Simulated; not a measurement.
**Strain and the gap of YN (P6_3/mmc)**

YN (P6_3/mmc) from a database structure, relaxed with r2SCAN. The symmetry is P6_3/mmc (No. 194, hexagonal); a = 4.019 Å, c = 4.904 Å in the conventional setting, 17.15 Å³ an atom. Y is surrounded by 5 N at 2.32–2.45 Å; N is surrounded by 5 Y at 2.32–2.45 Å.

The axes x, y and z are those of this cell:
```yaml
crystal:
  lattice:
    - [4.01900, 0.00000, 0.00000]
    - [-2.00950, 3.48056, 0.00000]
    - [0.00000, 0.00000, 4.90399]
  atoms:
    - { symbol: Y, position: [0.33333, 0.66667, 0.75000] }
    - { symbol: Y, position: [0.66667, 0.33333, 0.25000] }
    - { symbol: N, position: [0.33333, 0.66667, 0.25000] }
    - { symbol: N, position: [0.66667, 0.33333, 0.75000] }
```

Unstrained: With PBE the valence top lies at Γ and the conduction bottom at K, 0.725 eV higher; the smallest vertical gap, at K, is 0.986 eV. With r2SCAN the valence top lies at Γ and the conduction bottom at K, 1.108 eV higher; the smallest vertical gap, at K, is 1.371 eV. With HSE06 the valence top lies at Γ and the conduction bottom at K, 1.689 eV higher; the smallest vertical gap, at K, is 1.977 eV. Meshes: PBE 12×12×6, r2SCAN 12×12×6, HSE06 6×6×4. Strains are changes of length per length. After each strain the atoms were relaxed again with r2SCAN within the symmetry that the strain leaves, so tilts or polar shifts that break it weren't tested; points keep the names that they have in the unstrained zone. The values are computed, spin-unpolarised, and not measurements.

Changes of the least gap in eV (an overlap counts as a negative gap):
```json
{"strain": "isotropic -2.86 % on every length", "volume change (%)": "-8.3", "space group": "P6_3/mmc", "PBE": "-0.119", "r2SCAN": "-0.112", "HSE06": "-0.104", "energy rise, r2SCAN (meV/atom)": "59.1"}
{"strain": "biaxial +1.48 % in x and y, z held", "volume change (%)": "+3.0", "space group": "P6_3/mmc", "PBE": "+0.013", "r2SCAN": "+0.012", "HSE06": "+0.020", "energy rise, r2SCAN (meV/atom)": "7.3"}
```

Isotropic -2.86 % on every length. HSE06: the gap goes from 1.689 to 1.585 eV (-0.104 eV). Stress change with r2SCAN, compression positive: xx +13.75, yy +13.75, zz +15.34 GPa. For HSE06, dE_g/d ln V = 1.2 eV over this step.

Biaxial +1.48 % in x and y, z held. HSE06: the gap goes from 1.689 to 1.709 eV (+0.020 eV). Stress change with r2SCAN, compression positive: xx -4.39, yy -4.39, zz -2.13 GPa.

The meshes of the hybrids are coarse, so their gaps aren't converged to the digits shown.

Wall-clock times with 4 atoms in the input: PBE single point (3 runs), 1.6 to 3.4 s each; r2SCAN single point (3 runs), 4 to 9.1 s each; HSE06 single point (3 runs), 34 to 80 s each. They ran on 4 threads of Arm Neoverse N1 or Arm Neoverse V2. Launch command of the longest: `dft run input.yaml --threads 4 --pin off --max-ram 3686MiB --backend cpu --events-out ev --progress --plain --runs-dir out`. The times give a sense of scale, and aren't a controlled comparison. The hosts were shared, and the program was a development build.
